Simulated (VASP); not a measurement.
Input of a VASP 6.6.1 run:

File INCAR:

```
SYSTEM = TaS2
PREC = Accurate ; ENCUT = 600
EDIFF = 1E-7 ; ISMEAR = -1
SIGMA = 0.05 ; LREAL = .False.
LASPH = .True. ; NELM = 80
ALGO = Fast ; ISIF = 3
LWAVE = .False. ; LCHARG = .False.
GGA = PE ; IBRION = 2
NSW = 60 ; EDIFFG = -0.01
```

File KPOINTS:

```
Automatic mesh
0
Gamma
  9 9 3
  0 0 0
```

The input POSCAR:

```
TaS2
1.0
    3.3385202152      0.0000000000      0.0000000000
   -1.6692601076      2.8912433174      0.0000000000
    0.0000000000      0.0000000000     12.5510734900
Ta S
2 4
Direct
    0.0000000000      0.0000000000      0.7500000000
    0.0000000000      0.0000000000      0.2500000000
    0.3333333333      0.6666666667      0.3734672200
    0.6666666667      0.3333333333      0.8734672200
    0.6666666667      0.3333333333      0.6265327800
    0.3333333333      0.6666666667      0.1265327800
```

Potentials or basis: VASP PAW PBE potentials, release 64 (Ta_pv, S).

The run is started by

```bash
$ cat potpaw_PBE.64/Ta_pv/POTCAR potpaw_PBE.64/S/POTCAR > POTCAR
$ mpirun -np 1 vasp_std > vasp.out
```

Predict the relaxed cell.

a = 3.341 Å, b = 3.341 Å, c = 13.702 Å, α = 90.00°, β = 90.00°, γ = 120.00°.

Predict the relaxed volume.

22.08 Å³/atom.

Final structure:
```
Ta S
1.0
     3.34114    0.00000    0.00000
    -1.67057    2.89352    0.00000
     0.00000    0.00000   13.70182
Ta S
2 4
Direct
  0.00000 0.00000 0.75000
  0.00000 0.00000 0.25000
  0.33333 0.66667 0.36400
  0.66667 0.33333 0.86400
  0.66667 0.33333 0.63600
  0.33333 0.66667 0.13600
```

Caveat: this functional lacks dispersion, which binds the layers, so the pressure and a relaxed spacing across them are unreliable. Spin-orbit coupling is left out, which matters for the levels of Ta.

The PBE cell relaxation behind this (6 atoms in its input) took 28 min of wall time on one MPI rank of AMD EPYC 7R13 (Zen 3). The host was shared with other jobs.
